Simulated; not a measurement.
Crystal: YSi.

```
CELL_PARAMETERS angstrom
2.14330 -5.28377 0.00000
2.14330 5.28377 0.00000
0.00000 0.00000 3.83365
ATOMIC_POSITIONS crystal
Y 0.85937 0.14063 0.25000
Y 0.14063 0.85937 0.75000
Si 0.57552 0.42448 0.25000
Si 0.42448 0.57552 0.75000
```

The cell is a database's computed one.

Base run:

| Item | Value |
| --- | --- |
| Program | unnamed code |
| Functional | PBEsol |
| Potentials or basis | built-in PAW |
| Cutoff | 420 eV |
| Density cutoff | 1680 eV |
| k mesh | 7 × 7 × 7 |
| Occupations | fermi-dirac, width 0.05 eV |
| Spin | no spin polarisation |
| Hubbard terms | Y d U = 8 eV |

Its results: band gap on the k mesh none (metal or under the smearing width); pressure 9.6 GPa; largest force 0.393 eV/Å.

Q: After a change of settings the same cell gave: band gap on the k mesh none (metal or under the smearing width); pressure 12.3 GPa; largest force 0.502 eV/Å. Which change was it?
A. functional from PBEsol to r2SCAN; cutoff from 420 eV to 500 eV; density cutoff from 1680 eV to 2000 eV
B. functional from PBEsol to BLYP; hubbard terms from Y d U = 8 eV to none; hubbard projectors from ortho-atomic (the default) to none
C. hubbard terms from Y d U = 8 eV to Y d U = 6.2 eV
D. hubbard terms from Y d U = 8 eV to none; hubbard projectors from ortho-atomic (the default) to none

A: A.

Caveats: U without spin polarisation on a metal has little footing; the PAW data sets come from PBE, with cores solved anew for the run's functional, which leaves a small shift of forces and pressure; the U is typed as a test and isn't derived for this compound.

Not every run made on this cell is shown here.

Time and hardware: 9 timed runs behind this (inputs of 4 atoms) needed 2.1 to 44 s of wall time each (median 22 s), on 2 threads of various AMD EPYC, Arm Neoverse and Intel Xeon processors. Of these: PBEsol band structure, 4.7 s; BLYP band structure, 4.9 s; r2SCAN band structure, 16 s; PBEsol+U band structure (2 runs), 23 to 24 s each; r2SCAN+U band structure (2 runs), 40 to 44 s each. Each time covers all that its run computed. The hosts were shared with other jobs. The program was a development build.
